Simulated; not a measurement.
Cd2SeS under changes of volume

One of the cells (28.023 Å³/atom); the others are scaled copies at fixed shape and fractional positions:

```
Cd Se S
1.0
     4.29765    0.00000    0.00000
    -2.14883    3.72188    0.00000
     0.00000    0.00000    7.00787
Cd Se S
2 1 1
Direct
  0.33333 0.66667 0.00964
  0.00000 0.00000 0.49023
  0.33333 0.66667 0.62575
  0.00000 0.00000 0.12238
```

The cell comes from a database or a generator and needn't be the stable form of this composition.

* Program: an electronic-structure code
* Functional: PBEsol
* Potentials or basis: all-electron LAPW, scalar-relativistic
* Cutoff: 246 eV (chosen from the basis error)
* Basis error allowed: 0.002 eV/atom
* k mesh: 7 × 7 × 4
* Occupations: fermi-dirac, width 0.05 eV
* Spin: no spin polarisation

```csv
volume (Å³/atom),energy over the lowest point (meV/atom),pressure (GPa),gap on the mesh (eV),largest force (eV/Å)
26.342,0.00,0.1,0.69,0.060
26.902,1.65,-1.0,0.65,0.049
27.463,?,?,?,?
28.023,15.78,-2.9,0.56,0.031
28.584,27.47,-3.7,0.52,0.023
29.144,41.78,-4.4,0.48,0.030
29.705,58.41,-5.1,0.44,0.042
```

Q: What does the run at 27.463 Å³/atom give?

A: Energy over the lowest point 7.06 meV/atom; pressure -2.0 GPa; gap on the mesh 0.60 eV; largest force 0.040 eV/Å.

Worked out: A Birch-Murnaghan fit of order 3 (a polynomial in V^(-2/3)) to the other rows has its minimum at 26.39 Å³/atom with B0 = V·E''(V) = 56 GPa and B' = 4.7 at fixed shape and positions, which overstates the stiffness. It gives 7.05 meV/atom at 27.463 Å³/atom, against the run's 7.06, and -dE/dV = -2.0 GPa, against -2.0. A straight line through the other rows of the gap, of slope -2.09 eV per unit of ln V (its deformation potential), gives 0.60 eV, against the run's 0.60.

Energies are extrapolated to zero smearing.

Spin-orbit coupling on Cd, Se is left out.

Cost: 7 timed runs behind this (PBEsol single point; inputs of 4 atoms) needed 29 to 32 s of wall time each (median 31 s), on 2 threads of Arm Neoverse V2. Launch command: `dft run input.yaml --threads 2 --pin off --max-ram 6144MiB --backend cpu --events-out ev --progress --plain --runs-dir out`. The hosts were shared with other jobs. The program was a development build.
